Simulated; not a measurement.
**PbBrCl: a single-point run**

Wanted: a converged single-point run for PbBrCl, and a check of what comes out. The structure is shown as the input types it.

Program: an electronic-structure code. Level of theory: DFT PBE, scalar-relativistic, plane waves, PAW; settings changed (as first typed). These are calculated values, not measurements.

1 further run of the same task is left out (set aside as unsound or not needed). Runs told in other sessions of the task aren't counted.

## (1) The system as given

Symmetry: Pnma, No. 62, orthorhombic system. Conventional cell: a = 7.942 Å, b = 4.645 Å, c = 9.611 Å, α = 90.00°, β = 90.00°, γ = 90.00°. Around Br (site symmetry m) lie 3 Pb at 2.98 to 3.22 Å. Cl (site symmetry m) has 3 Pb at 2.92 to 3.14 Å in its first shell of neighbours. Pb (site symmetry m) is surrounded by 3 Cl at 2.92 to 3.14 Å and 3 Br at 2.98 to 3.22 Å.

As a file:

```cif
data_structure
_symmetry_space_group_name_H-M 'Pnma'
_symmetry_Int_Tables_number 62
_cell_length_a 7.9416
_cell_length_b 4.6452
_cell_length_c 9.6106
_cell_angle_alpha 90.000
_cell_angle_beta 90.000
_cell_angle_gamma 90.000
_cell_volume 354.54
loop_
_atom_site_label
_atom_site_type_symbol
_atom_site_symmetry_multiplicity
_atom_site_Wyckoff_symbol
_atom_site_fract_x
_atom_site_fract_y
_atom_site_fract_z
_atom_site_occupancy
Br1 Br 4 c 0.48078 0.75000 0.16271 1
Cl1 Cl 4 c 0.85977 0.75000 0.92624 1
Pb1 Pb 4 c 0.75454 0.75000 0.58411 1
```

## (2) The run

Contents of input.yaml:

```yaml
crystal:
  lattice:
    - [7.9416287062, -4.6452013278, 0.0]
    - [-7.9416287062, -4.6452013278, 0.0]
    - [0.0, 0.0, -9.6106077736]
  atoms:
    - { symbol: Br, position: [0.6153913437, 0.1346086563, 0.8372936122] }
    - { symbol: Br, position: [0.1153913437, 0.6346086563, 0.8372936122] }
    - { symbol: Br, position: [0.3846086563, 0.8653913437, 0.1627063878] }
    - { symbol: Br, position: [0.8846086563, 0.3653913437, 0.1627063878] }
    - { symbol: Br, position: [0.1346086563, 0.1153913437, 0.3372936122] }
    - { symbol: Br, position: [0.6346086563, 0.6153913437, 0.3372936122] }
    - { symbol: Br, position: [0.8653913437, 0.8846086563, 0.6627063878] }
    - { symbol: Br, position: [0.3653913437, 0.3846086563, 0.6627063878] }
    - { symbol: Cl, position: [0.8048827704, 0.9451172296, 0.0737568626] }
    - { symbol: Cl, position: [0.3048827704, 0.4451172296, 0.0737568626] }
    - { symbol: Cl, position: [0.1951172296, 0.0548827704, 0.9262431374] }
    - { symbol: Cl, position: [0.6951172296, 0.5548827704, 0.9262431374] }
    - { symbol: Cl, position: [0.4451172296, 0.8048827704, 0.5737568626] }
    - { symbol: Cl, position: [0.9451172296, 0.3048827704, 0.5737568626] }
    - { symbol: Cl, position: [0.5548827704, 0.1951172296, 0.4262431374] }
    - { symbol: Cl, position: [0.0548827704, 0.6951172296, 0.4262431374] }
    - { symbol: Pb, position: [0.7522708271, 0.9977291729, 0.4158909313] }
    - { symbol: Pb, position: [0.2522708271, 0.4977291729, 0.4158909313] }
    - { symbol: Pb, position: [0.2477291729, 0.0022708271, 0.5841090687] }
    - { symbol: Pb, position: [0.7477291729, 0.5022708271, 0.5841090687] }
    - { symbol: Pb, position: [0.4977291729, 0.7522708271, 0.9158909313] }
    - { symbol: Pb, position: [0.9977291729, 0.2522708271, 0.9158909313] }
    - { symbol: Pb, position: [0.5022708271, 0.2477291729, 0.0841090687] }
    - { symbol: Pb, position: [0.0022708271, 0.7477291729, 0.0841090687] }
basis:
  ecutwfc: 420
kpoints:
  mp_grid: { grid: [2, 2, 2] }
hamiltonian:
  xc: pbe
scf:
  occupations: { method: methfessel_paxton, width: 1.0 }
  max_iter: 75
output:
  forces: true
  eigenvalues: true
  stress: true
```

The run is started by

```sh
> dft run input.yaml --threads 8 --pin off --max-ram 14336MiB --backend cpu --events-out ev --progress --plain --runs-dir out
```

Q: Will this input give a usable result? If not, why, and what should change?

The program finished normally, with warnings (smearing energy in gap). Its log warns: «on these k-points the computed levels leave a gap of 3.4306 eV at the electron count, 3.4 widths of the methfessel_paxton smearing (1.0000 eV) ...»

Look at the input: scf.occupations.method is methfessel_paxton; scf.occupations.width is 1.0. The width is far wider than usual, so occupations near the Fermi level are blurred and the entropy term grows.

Run again and compare: set scf.occupations.method to gaussian and scf.occupations.width to 0.02.

Cost: of two timed runs behind this (inputs of 24 atoms), the shorter took 7.5 s of wall time and the longer 8.6 s, on 8 threads of Arm Neoverse V1. Among them: PBE single point, 8.6 s. The hosts were shared with other jobs. The program was a development build.
